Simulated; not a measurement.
The cell is COD entry 9008808, as deposited and not checked against the literature; nothing was relaxed.

Input and log of a run on BePd: DFT, PBE, all-electron LAPW, scalar-relativistic.

Command: `dft run input.yaml --threads 1 --pin off --max-ram 2048MiB --backend cpu --events-out ev --progress --plain --runs-dir out` The run took about 18 s on 1 thread of a shared machine.

```yaml
crystal:
  lattice:
    - [2.813, 0.0, 0.0]
    - [0.0, 2.813, 0.0]
    - [0.0, 0.0, 2.813]
  atoms:
    - { symbol: Be, position: [0.0, 0.0, 0.0] }
    - { symbol: Pd, position: [0.5, 0.5, 0.5] }
kpoints:
  mp_grid: { grid: [12, 12, 12] }
  band_path:
    path:
      - [0.0, 0.0, 0.0]
      - [0.0, 0.5, 0.0]
      - [0.5, 0.5, 0.0]
      - [0.0, 0.0, 0.0]
      - [0.5, 0.5, 0.5]
      - [0.0, 0.5, 0.0]
      - [0.5, 0.5, 0.5]
      - [0.5, 0.5, 0.0]
    npoints: 14
scf:
  occupations: { method: fermi_dirac, width: 0.08 }
hamiltonian:
  xc: pbe
  pseudopotentials: { kind: all_electron, lapw: { basis_error: 0.001 } }
output:
  forces: true
  stress: true
  eigenvalues: true
  populations: true
  dos: { projected: true, de: 0.2, e_range: [-14, 8] }
```

What the program printed:

```
Be: projections on atomic orbitals take those of the free atom 1s2 2s2, of charge +0.00 (hamiltonian.pseudopotentials.projection_atoms)
Pd: projections on atomic orbitals take those of the free atom 1s2 2s2 2p6 3s2 3p6 3d10 4s2 4p6 4d10, of charge +0.00 (hamiltonian.pseudopotentials.projection_atoms)
LAPW: plane waves up to 8.161 Å⁻¹, error target 1.0e-3 eV per atom; small_component_spin mean_spin; Be in spheres of 1.030 Å, 4 of its electrons in bands, Dirac shells []; Pd in spheres of 1.406 Å, 28 of its electrons in bands, Dirac shells []
Engine: dft
Pseudopotentials: kind: all_electron
Pseudopotential: Be, LAPW, valence charge 4, Koelling and Harmon's equation, gaussian nucleus
Pseudopotential: Pd, LAPW, valence charge 28, Koelling and Harmon's equation, gaussian nucleus
Functional definition: PBE
  parameter kappa = 0.804
  parameter beta = 0.06672455060314922
  exchange = pbe_x(kappa = kappa, mu = beta*pi^2/3)
  correlation = pbe_c(beta = beta)
Crystal: 2 atoms, lattice volume = 22.259 Å³
Basis set: ecut = 253.75360698505264 eV, 203 PW (Γ), exchange–correlation at level 2
Bands: 20, of which v1, the nominal top of the filled ones, is band 16 counted from 1 (15 counted from 0)
Symmetry: 48 space group operations
Space group: Pm-3m (ITA 221), of the structure as read, at distance tolerance 2.8e-5 Å
k-points: 84 of 1728
Non-local potential: Be, projectors of the file, none
Non-local potential: Pd, projectors of the file, none
Initial density: superposition of atomic densities (chi_scale 0.1, normalization cell, long waves kept (reshape's long-wave potential 0.00 eV rms))
Initial wavefunctions: plane waves of lowest kinetic energy (no species holds an atomic orbital)
Functional: x = pbe(κ = 0.804, μ = 0.2195149727645171), c = pbe(β = 0.06672455060314922)
iter 1 solved again at ethr=8.57e-3 eV; its pass at ethr=1.00e-1 eV (dr2=2.74e0 eV) is discarded
SCF iter   1: F=—  HF=-137712.805243 eV  |F-HF|=—  |Δ(HF+E_count)|=         —  Δρ=9.55e-2  dr2=2.75e0  ethr=8.57e-3  ⟨swp⟩=2.0  Hψ=10764  notcnv=0
preconditioner: auto → none  [metal: Δε(μ)=0.074 eV  Ē_g=9.614 eV  σ=0.080 eV  W_gap=0.23  n_scr=6 (ndim 8)  ℏωp=27.3 eV  f_vac=0.000  D(μ)=0.73/eV (n_scr^D=6)  sad-step TF]
SCF iter   2: F=—  HF=-137711.553705 eV  |F-HF|=—  |Δ(HF+E_count)|=    1.25e0  Δρ=3.48e-2  dr2=3.00e-1  ethr=8.57e-3  ⟨swp⟩=3.0  Hψ=4833  notcnv=0
iter 3 solved again at ethr=2.72e-5 eV; its pass at ethr=9.38e-4 eV (dr2=8.70e-3 eV) is discarded
SCF iter   3: F=—  HF=-137709.769421 eV  |F-HF|=—  |Δ(HF+E_count)|=    1.78e0  Δρ=6.46e-3  dr2=8.74e-3  ethr=2.72e-5  ⟨swp⟩=2.0  Hψ=8435  notcnv=0
SCF iter   4: F=—  HF=-137709.753666 eV  |F-HF|=—  |Δ(HF+E_count)|=   1.58e-2  Δρ=2.68e-3  dr2=1.36e-3  ethr=2.72e-5  ⟨swp⟩=2.0  Hψ=4655  notcnv=0
SCF iter   5: F=—  HF=-137709.753193 eV  |F-HF|=—  |Δ(HF+E_count)|=   4.74e-4  Δρ=7.52e-4  dr2=1.91e-4  ethr=4.24e-6  ⟨swp⟩=2.1  Hψ=4663  notcnv=0
SCF iter   6: F=—  HF=-137709.753082 eV  |F-HF|=—  |Δ(HF+E_count)|=   1.11e-4  Δρ=2.24e-4  dr2=1.72e-5  ethr=5.95e-7  ⟨swp⟩=2.0  Hψ=4653  notcnv=0
SCF iter   7: F=-137709.753075 eV  HF=-137709.753075 eV  |F-HF|=2.11e-8  |Δ(HF+E_count)|=   6.83e-6  Δρ=6.71e-6  dr2=7.84e-9  ethr=5.38e-8  ⟨swp⟩=2.0  Hψ=4655  notcnv=0
SCF 1 converged in 7 iterations: F = -137709.753075 eV  dr2 = 7.84e-9
NSCF: frozen V_eff on 99 k-points
SCF converged after 7 iterations
Free energy (F): -137709.753075 eV
Harris-Foulkes:  -137709.753075 eV  (|F-HF|=2.11e-8)
Internal energy: -137709.735398 eV  (E = F + TS)
E sigma→0 (E₀):  -137709.744236 eV
Entropy (-TS):   -0.017677 eV (-8.839 meV/atom)
Fermi energy:    18.224927 eV
--- Per-component energies (eV) ---
  E_band       = -3403.387289
  E_kinetic    = 143698.297209
  E_xc         = -4002.480919
  E_electrostatic = -277405.551688  (all electrons and nuclei)
  E_smearing   = -0.017677  (= −TS)
  E_closure    = 0.000000  (closes the sum)
  E_atoms      = -137701.142799  (free atoms, spherical and without spin; not in F)
  Σ components = -137709.753075   (vs F -137709.753075, Δ=0.00e0)
  Basis errors (estimates in eV, not in F): energy 1.6e-4 per atom: plane waves 1.1e-4 (8.4e-5 summed), levels above the bands 6.1e-39, relativity 3.3e-8, radial functions 5.0e-5, core shells 2.7e-8; eigenvalues (radial functions only) 4.5e-6; not estimated: angular momenta, meshes, grids; target (lapw.basis_error) 1.0e-3; muffin-tin radii Be 1.030 Å, Pd 1.406 Å
--- Forces (eV/Å), atoms counted from 1 ---
  atom   1  Be    -0.00000000     0.00000000     0.00000000
  atom   2  Pd     0.00000000     0.00000000    -0.00000000
  max |Σ_I F_I| component: 1.57e-30 eV/Å
--- Stress (GPa, compression-positive) ---
        3.118796      -0.000000      -0.000000
       -0.000000       3.118796       0.000000
       -0.000000       0.000000       3.118796
  P = ⅓ Tr σ = 3.1188 GPa (31.188 kbar)
--- Band table (eV; the first three rows and the last of 84) ---
  k-point 0: bands = ["-307.4511", "-307.4511", "-307.4387", "-307.4387", "-307.4387", "-82.4968", "-67.1978", "-32.8370", "-32.8370", "-32.8370", "8.5534", "12.6360", "12.6360", "15.8870", "15.8870", "15.8870", "23.5798", "23.5798", "23.5798", "32.4549"]
  k-point 1: bands = ["-307.4511", "-307.4511", "-307.4387", "-307.4387", "-307.4387", "-82.4967", "-67.1968", "-32.8491", "-32.8360", "-32.8360", "8.6871", "12.6665", "12.7052", "15.7550", "15.7550", "15.8964", "23.0689", "23.8330", "23.8330", "32.2295"]
  k-point 2: bands = ["-307.4511", "-307.4511", "-307.4387", "-307.4387", "-307.4387", "-82.4967", "-67.1943", "-32.8821", "-32.8332", "-32.8332", "9.0707", "12.7511", "12.8966", "15.4231", "15.4231", "15.9220", "21.8834", "24.5287", "24.5287", "31.6441"]
  k-point 83: bands = ["-307.4511", "-307.4511", "-307.4387", "-307.4387", "-307.4387", "-82.4956", "-67.1567", "-32.9774", "-32.9774", "-32.9774", "11.8249", "11.8249", "11.8249", "17.0015", "17.0015", "22.8981", "23.8606", "23.8606", "23.8606", "24.9083"]
--- Löwdin populations: 2 sites ---
  site symbol       q [e]
     0     Be      3.4057
     1     Pd     45.6047
  spilling = 0.019792 (of n_electrons = 50.000000)
```

Spin polarisation is left out, and whether a magnetic state lies lower isn't shown here.
